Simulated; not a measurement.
## CaPb: stationary points along a deformation path

These are results of DFT PBEsol, scalar-relativistic, plane waves, PAW, not measurements. Cutoff 420 eV, Γ-centred 14×14×12 k-points, Gaussian smearing of 0.15 eV. Spin–orbit coupling is left out, which can shift energies with elements as heavy as these. No spin polarisation. Energies are free energies at this smearing, counted from the undisturbed cell; pressure is positive in compression.

Zero of the scan (as given, not relaxed at this level; it stands at -1.1 GPa, and it needn't be the usual structure):

```
Ca Pb
1.0
     3.56664    0.00000    0.00000
     0.00000    3.56664    0.00000
     0.00000    0.00000    4.62751
Ca Pb
1 1
Direct
  0.00000 0.00000 0.00000
  0.50000 0.50000 0.50000
```

At fixed volume and fractional coordinates, lengths along (0.000, 0.000, 1.000) are scaled against those across it; ρ is that ratio over its starting value. V = 29.433 Å³/atom. Δσ is the stress along the axis less the mean stress across it (compression positive).

| ρ | ΔE (meV/atom) | Δσ (GPa) | space group |
| --- | --- | --- | --- |
| 0.850 | 13.5 | 0.21 | P4/mmm |
| 0.920 | 5.0 | 0.99 | P4/mmm |
| 0.960 | 0.0 | 0.75 | P4/mmm |
| 1.000 | 0.0 | -0.88 | P4/mmm |
| 1.100 | 38.1 | -5.50 | P4/mmm |
| 1.200 | 116.5 | -9.13 | P4/mmm |

Problem. How does the stress give the slope of the energy, and where is the energy stationary?

Solution. Along the path d ln(length) is 2/3 d ln ρ on the axis and −1/3 d ln ρ across it, so dE/d ln ρ = −(2/3) V Δσ: the energy falls with ρ where Δσ is positive. Δσ vanishes or changes sign between ρ = 0.960 and 1.000, a minimum (near 0.98 by linear interpolation). Pairs of stationary points between two samples would go unseen, and could change a minimum read from distant neighbours into a maximum.

Problem. Integrate that slope from ρ = 1 to 1.200 by the trapezoid rule.

Solution. With V/N in Å³ and 1 eV/Å³ = 160.2 GPa the slopes at ρ = 1.000, 1.100, 1.200 are 108, 674, 1118 meV/atom per unit of ln ρ. The steps add 37.3 + 77.9 = 115.2 meV/atom, against 116.5 from the energies; the trapezoid rule misses the curvature of the slope within each step.

In a metal these slopes depend on the k mesh and the smearing.

Timing: 6 of the runs behind this (PBEsol single point; inputs of 2 atoms) took 6.1 to 7.8 s of wall time each (median 6.6 s), on one thread (processor not recorded). The program was a development build.
